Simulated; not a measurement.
# Elastic constants of Cs₂O (R-3m), step by step

```xyz
3
Lattice="2.0557 1.1868 6.9125 -2.0557 1.1868 6.9125 0.0000 -2.3737 6.9125" Properties=species:S:1:pos:R:3 pbc="T T T"
Cs    0.0000    0.0000    5.4052
Cs    0.0000    0.0000   15.3324
O     0.0000    0.0000    0.0000
```

Level of theory, where no other is named: PBEsol, all-electron LAPW, scalar-relativistic. k mesh 6×6×6, strains of ±0.005, fixed occupations, basis error target 0.5 meV/atom. The cell was relaxed by PAW under this functional.

The cell is trigonal and carries a residual pressure of 0.01 GPa at this level. Each strain component that symmetry leaves independent is applied at ±0.005, the ions relax wherever a strain frees them, and the stress (tension positive, GPa) is read. Shears are engineering strains, γ = 2ε.

```csv
strain,size,σxx,σyy,σzz,σyz,σxz,σxy
xx,-0.005,-0.1164,-0.0377,-0.0282,0.0015,0.0000,0.0000
xx,+0.005,0.1101,0.0360,-0.0078,-0.0015,0.0000,0.0000
zz,-0.005,-0.0114,-0.0114,-0.0425,0.0000,0.0000,0.0000
zz,+0.005,0.0088,0.0088,0.0045,0.0000,0.0000,0.0000
yz,-0.005,0.0008,-0.0021,-0.0181,-0.0050,0.0000,0.0000
yz,+0.005,-0.0021,0.0009,-0.0181,0.0048,0.0000,0.0000
```

A central difference gives one constant, for example C11 ≈ (0.1101 − (-0.1164))/(0.01) = 22.7 GPa; the program then imposes the crystal's symmetry on the whole matrix.

Task: What are the independent elastic constants?

Result: C11 = 22.7, C12 = 7.4, C13 = 2.0, C14 = -0.3, C33 = 4.7, C44 = 1.0 GPa.

Task: Is the crystal stable against homogeneous strain?

Result: The least eigenvalue of the 6×6 matrix is 1.0 GPa, so yes.

Task: What moduli does a random aggregate of grains have?

Result: Voigt and Reuss bounds: B from 4.2 to 8.1 and G from 1.9 to 4.5 GPa; their means are B = 6.2 and G = 3.2 GPa. Then E = 9BG/(3B + G) = 8.1 GPa, ν = (3B − 2G)/(6B + 2G) = 0.280 and B/G = 1.94, on the ductile side of Pugh's 1.75 (a rule of thumb, made for metals; it doesn't predict ductility here).

Task: With the density of 4.625 g/cm³, how fast does sound travel, and what Debye temperature follows?

Result: 

| direction | slow (m/s) | middle (m/s) | fast (m/s) |
| --- | --- | --- | --- |
| x | 457 | 1287 | 2213 |
| y | 460 | 1286 | 2213 |
| z | 460 | 460 | 1008 |

The mean of v⁻³ over directions and branches gives v_m = 763 m/s and θ_D = (ħ/k_B) v_m (6π²n)^(1/3) = 70 K, n being atoms per volume. Young's modulus spans 3 to 20 GPa over directions, and the universal anisotropy index is 8.01.

Task: How far do the constants move if PAW replaces LAPW in the same cell?

Result: 

| constant | LAPW (GPa) | PAW (GPa) | difference |
| --- | --- | --- | --- |
| C11 | 22.7 | 22.6 | -0.1 |
| C12 | 7.4 | 7.4 | 0.0 |
| C13 | 2.0 | 2.0 | 0.0 |
| C14 | -0.3 | -0.3 | 0.0 |
| C33 | 4.7 | 4.6 | -0.1 |
| C44 | 1.0 | 1.0 | 0.0 |

Task: How far do the constants move if all-electron PAW (datasets made for the crystal) replaces LAPW in the same cell?

Result: 

```json
{"constant": "C11", "LAPW (GPa)": "22.7", "all-electron PAW (datasets made for the crystal) (GPa)": "22.6", "difference": "-0.1"}
{"constant": "C12", "LAPW (GPa)": "7.4", "all-electron PAW (datasets made for the crystal) (GPa)": "7.4", "difference": "0.0"}
{"constant": "C13", "LAPW (GPa)": "2.0", "all-electron PAW (datasets made for the crystal) (GPa)": "2.0", "difference": "0.0"}
{"constant": "C14", "LAPW (GPa)": "-0.3", "all-electron PAW (datasets made for the crystal) (GPa)": "-0.3", "difference": "0.0"}
{"constant": "C33", "LAPW (GPa)": "4.7", "all-electron PAW (datasets made for the crystal) (GPa)": "4.7", "difference": "0.0"}
{"constant": "C44", "LAPW (GPa)": "1.0", "all-electron PAW (datasets made for the crystal) (GPa)": "1.0", "difference": "0.0"}
```

Limits of these numbers: the frozen-core PAW files of the compared runs were fitted under PBE, their cores solved anew for this functional.

Cost: 3 timed runs behind this (PBEsol elastic-constant; inputs of 3 atoms) needed 1.8 to 11 min of wall time each, on 2 threads of AMD EPYC 7R43 (Zen 3). Launch command: `dft run input.yaml --threads 2 --pin off --max-ram 5120MiB --backend cpu --events-out ev --progress --plain --runs-dir out`. The hosts were shared with other jobs. The program was a development build.
